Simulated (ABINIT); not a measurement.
Here is an ABINIT 10.8.3 (patched build) calculation.

File run.abi:

```
# Datasets: ground state, then fixed potential
ndtset 2

# Pseudopotentials
pp_dirpath "./"
pseudos "Pd.upf, Cu.upf"

# Structure
acell 3.697 3.697 3.659 Angstrom
rprim
     1.0000000000     0.0000000000     0.0000000000
     0.0000000000     1.0000000000     0.0000000000
     0.0000000000     0.0000000000     1.0000000000
ntypat 2
znucl 46 29
natom 4
typat 1 2 2 2
xred
     0.0000000000     0.0000000000     0.0000000000
     0.5000000000     0.5000000000     0.0000000000
     0.5000000000     0.0000000000     0.5000000000
     0.0000000000     0.5000000000     0.5000000000

# Plane-wave basis
ecut 46.0

# Exchange and correlation
ixc -116133

# Bands and occupations
occopt 3
tsmear 0.05 eV

# SCF cycle
nstep 100

# Output
iomode 3
prtwf 0
prteig 0
prtebands 0
prtden1 1

# Dataset 1
kptopt1 1
ngkpt1 7 7 7
nshiftk1 1
shiftk1 0.0 0.0 0.0
nband1 45
tolvrs1 1.0e-10

# Dataset 2: bands along G-X-M-G-Z-R-A-Z
iscf2 -2
getden2 1
nband2 51
nbdbuf2 4
tolwfr2 1.0e-11
kptopt2 -7
ndivsm2 5
prteig2 1
kptbounds2
     0.0000000000     0.0000000000     0.0000000000
     0.0000000000     0.5000000000     0.0000000000
     0.5000000000     0.5000000000     0.0000000000
     0.0000000000     0.0000000000     0.0000000000
     0.0000000000     0.0000000000     0.5000000000
     0.0000000000     0.5000000000     0.5000000000
     0.5000000000     0.5000000000     0.5000000000
     0.0000000000     0.0000000000     0.5000000000
```

Potentials or basis: PseudoDojo NC SR PBEsol v0.4.1 standard.

The run is started by

```sh
$ mpirun --bind-to none -np 4 abinit run.abi > log 2>&1
```

(1) Estimate the band gap on the k mesh.

(2) Predict the pressure.

## Answers

(1) none (metal or under the smearing width).

(2) -4.2 GPa.

Run time: the PBEsol band structure behind this (4 atoms in its input) took 2.7 min of wall time on 4 MPI ranks of Intel Xeon Platinum 8488C (Sapphire Rapids). The host was shared, so the time is rough.
